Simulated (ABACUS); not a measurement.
InP:

```
In P
1.0
     0.00000    2.93050    2.93050
     2.93050    0.00000    2.93050
     2.93050    2.93050    0.00000
In P
1 1
Cartesian
  0.0000 0.0000 0.0000
  4.3957 4.3957 4.3957
```

| Item | Value |
| --- | --- |
| Program | ABACUS 3.10.1 |
| Task | single point |
| Functional | PBE |
| Potentials or basis | PseudoDojo NC SR 0.4.1 PBE standard |
| Cutoff | 1361 eV |
| Density cutoff | 5442 eV |
| Basis | DZP LCAO (the cutoffs set its grid) |
| k mesh | 8 × 8 × 8 |
| Occupations | fermi-dirac, width 0.05 eV |
| Spin | no spin polarisation |

On this cell: pressure 4.1 GPa; largest force zero by symmetry; band gap on the k mesh 0.95 eV, direct.

The same run follows on a disturbed copy (atoms moved at random, drawn with an rms of 0.05 Å):

```
In P
1.0
     0.00000    2.93050    2.93050
     2.93050    0.00000    2.93050
     2.93050    2.93050    0.00000
In P
1 1
Direct
  0.00765 0.99169 0.98809
  0.75547 0.74587 0.76518
```

Task: What does the disturbed cell give?

Result: The energy moves by +31.9 meV/atom; pressure 4.5 GPa; largest force 1.118 eV/Å; band gap on the k mesh 0.74 eV, direct.

Forces in eV/Å, atoms in the order of the input:
```
In   0.848  0.687  0.247
P   -0.848 -0.687 -0.247
```

Stress tensor (GPa, compression positive):
```
4.36 0.70 2.39
0.70 4.49 2.97
2.39 2.97 4.71
```

Caveats: the atomic orbitals were generated for these runs and aren't a published set; spin-orbit coupling is left out, which moves the levels of the heavy elements; the basis of atomic orbitals isn't converged, which shifts pressures, moduli and gaps.

A k mesh can miss the band edges.

Cost: of two timed runs behind this (PBE single point; inputs of 2 atoms), the shorter needed 4.2 s of wall time and the longer 7.5 s, on 4 MPI ranks of AMD EPYC 7B13 (Zen 3). Launch command: `OMP_NUM_THREADS=1 mpirun -np 4 abacus > log`. The hosts were shared, so the times are rough.
